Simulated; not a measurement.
From input file to script: SrHg, space group Pm-3m.

```yaml
crystal:
  lattice:
    - [3.955, 0.0, 0.0]
    - [0.0, 3.955, 0.0]
    - [0.0, 0.0, 3.955]
  atoms:
    - { symbol: Sr, position: [0.5, 0.5, 0.5] }
    - { symbol: Hg, position: [0.0, 0.0, 0.0] }
kpoints:
  mp_grid:
    grid: [8, 8, 8]
hamiltonian:
  xc: pbesol
  pseudopotentials:
    kind: paw
scf:
  occupations:
    method: fermi_dirac
phonons:
  method: fd
  supercell: [2, 2, 2]
  amplitude: 0.015
  qpath:
    path:
      - [0.0, 0.0, 0.0]
      - [0.0, 0.5, 0.0]
      - [0.5, 0.5, 0.0]
      - [0.0, 0.0, 0.0]
      - [0.5, 0.5, 0.5]
      - [0.0, 0.5, 0.0]
    npoints: 8
```

Run as a notebook:

**Cell 1**
```python
from dataclasses import dataclass
from pathlib import Path
import warnings

import dft as az
import numpy as np
```

**Cell 2**
```python
@dataclass(frozen=True)
class Options:
    filling: str = "Fermi-Dirac"
    mesh: tuple[int, ...] = (8, 8, 8)
```

**Cell 3**
```python
opts = Options()

warnings.simplefilter("ignore", az.DeckWarning)

structure = (
    az.Lattice.of((3.955, 0.0, 0.0), (0.0, 3.955, 0.0), (0.0, 0.0, 3.955))
    .atom("Sr", (0.5, 0.5, 0.5))
    .atom("Hg", (0.0, 0.0, 0.0))
)
path = [
    ("G", (0.0, 0.0, 0.0)),
    ("X", (0.0, 0.5, 0.0)),
    ("M", (0.5, 0.5, 0.0)),
    ("G", (0.0, 0.0, 0.0)),
    ("R", (0.5, 0.5, 0.5)),
    ("X", (0.0, 0.5, 0.0)),
]
```

**Cell 4**
```python
# the k mesh has to be a multiple of the supercell
setup = (
    structure.calculation()
    .functional(az.Functional.PBESOL)
    .pseudopotentials("paw")
    .occupations(opts.filling)
    .kpoints(*opts.mesh)
    .phonons("fd", supercell=2, amplitude=0.015, path=[q for _, q in path], intervals=8)
)
out = setup.run(threads=1, runs_dir="phonon_runs")
folder = Path(out.output_folder) / "results"
ph = out.phonons
```

**Cell 5**
```python
print("modes at Gamma (1/cm):", np.round(ph.gamma_omega_inv_cm, 1) + 0.0)
print(f"{ph.n_members} displaced supercells, sum-rule residual {ph.asr_residual_pre_ev_ang2:.1e} eV/A^2")
table = np.loadtxt(folder / "phbands.tsv", comments="#")
n_modes = len(ph.gamma_omega_inv_cm)
omega = table[:, 1 : 1 + n_modes]
for i, (label, _) in enumerate(path):
    print(f"{label:3s}", " ".join(f"{v:7.1f}" for v in omega[min(i * 8, len(omega) - 1)]))
# a negative number stands for an imaginary frequency
print(f"lowest {omega.min():.1f}, highest {omega.max():.1f} 1/cm on the path;", "unstable" if omega.min() < -10 else "no imaginary branch")
```
Output:
```text
modes at Gamma (1/cm): [ 0.   0.   0.  84.2 84.2 84.2]
2 displaced supercells, sum-rule residual 2.9e-04 eV/A^2
G       0.0     0.0     0.0    84.2    84.2    84.2
X      48.9    48.9    49.4    75.7    75.7   113.6
M      30.6    30.6    46.0    65.7   112.3   112.3
G       0.0     0.0     0.0    84.2    84.2    84.2
R      39.9    39.9    39.9   115.1   115.1   115.1
X      48.9    48.9    49.4    75.7    75.7   113.6
lowest 0.0, highest 115.1 1/cm on the path; no imaginary branch
```

Caveats:
- The cell isn't relaxed first, so the values belong to this volume.
- For a metal this k-point mesh is coarse: on a finer one energies can move by several to tens of meV an atom and pressures by half a GPa or more, differences at one mesh by less.
- Spin-orbit coupling, which matters for elements this heavy, is left out.
- The starting cell is as deposited in a crystallographic database; the results hold for this polymorph, which needn't be the stable one.
- The structure is taken as given and the supercell is small; imaginary modes can come from an unrelaxed or unstable start. Phonons of metals also depend on mesh and smearing.
- Hardware and time: 3.3 min on 1 thread of Intel(R) Xeon(R) Processor @ 2.30GHz, on a shared host, peak memory 1.6 GiB.

(Lines on the test bed's own set-up are left out of the output.)
